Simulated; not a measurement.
Runs of the program on Bi2Te2Se. The structure is trigonal, space group R-3m (No. 166). Conventional cell: a = 4.322 Å, b = 4.322 Å, c = 31.757 Å, α = 90.00°, β = 90.00°, γ = 120.00°. Around Bi (site symmetry 3m) lie 3 Te at 3.05 Å and 3 Se at 3.11 Å. Te (site symmetry 3m) has 3 Bi at 3.05 Å as nearest neighbours. Se (site symmetry -3m) is surrounded by 6 Bi at 3.11 Å. The cell is a database's computed one.

```csv
task,level,spin,cell,k mesh,cutoff (eV),points for each segment of the path,gap on the mesh (eV),pressure (GPa),relaxed volume (Å³/atom),largest force (eV/Å)
relaxation of cell and atoms,LDA,off,relaxed,7 × 7 × 7,420,-,0.08,0.0,30.77,-
relaxation of cell and atoms,BLYP,off,relaxed,7 × 7 × 7,420,-,0.89,0.0,50.44,-
relaxation of cell and atoms,PBEsol,off,relaxed,7 × 7 × 7,420,-,-,0.0,31.67,-
band structure,r2SCAN,off,as given,7 × 7 × 7,500,14,0.73,0.0,-,0.06
relaxation of cell and atoms,RPBE+D4,off,relaxed,7 × 7 × 7,420,-,-,0.0,31.03,-
band structure,LDA,"SOC, no magnetisation",as given,5 × 5 × 5,420,14,(c),-2.3,-,0.06
band structure,PBEsol,off,as given,7 × 7 × 7,420,14,0.41,(d),-,(b)
relaxation of cell and atoms,PBEsol+D4,off,relaxed,7 × 7 × 7,420,-,-,0.0,30.59,-
relaxation of cell and atoms,PBEsol+D3(BJ),off,relaxed,7 × 7 × 7,420,-,0.09,0.0,29.99,-
relaxation of cell and atoms,RPBE+D3(BJ),off,relaxed,7 × 7 × 7,420,-,-,0.0,21.01,-
band structure,LDA,off,as given,7 × 7 × 7,420,14,(a),-2.6,-,0.14
```

Alike in all rows: potentials or basis built-in PAW; smearing fermi-dirac 0.05 eV.

Fill in the values left out.

(a) 0.37; (b) 0.05; (c) 0.16; (d) -1.5.

Caveats: the PAW data sets come from PBE, with cores solved anew for the run's functional, which leaves a small shift of forces and pressure; the plane-wave basis is chosen anew once the cell has moved, so the energies of steps on either side of that aren't comparable (some runs); spin-orbit coupling is left out, which as a rule narrows the gap of such compounds by several tenths of an eV (some runs); spin-orbit coupling is left out, which moves the levels of the heavy elements (some runs); odd divisions of the mesh miss points on the zone boundary, where band edges often lie, so the gap on the mesh can be too wide (some runs); the volume moved by over 15 % (some runs).

A k mesh can miss the band edges, and rows without SOC leave out spin-orbit coupling on Bi, Se, Te.

Runs at the PBE level aren't shown here.

Run times: 11 timed runs behind this (inputs of 5 atoms) took 39 s to 7.5 min of wall time each (median 2.1 min), on 2 threads of Intel Xeon at 2.5 GHz (Skylake/Cascade Lake). Of these: LDA band structure, 39 s; r2SCAN band structure, 94 s; RPBE+D4 cell relaxation, 1.8 min; LDA cell relaxation, 2.1 min; RPBE+D3(BJ) cell relaxation, 5 min; BLYP cell relaxation, 7.5 min. Launch command: `dft run input.yaml --threads 2 --pin off --max-ram 5632MiB --backend cpu --events-out ev --progress --plain --runs-dir out`. The times give a sense of scale, and aren't a controlled comparison. The hosts were shared, so the times are rough. The program was a development build.
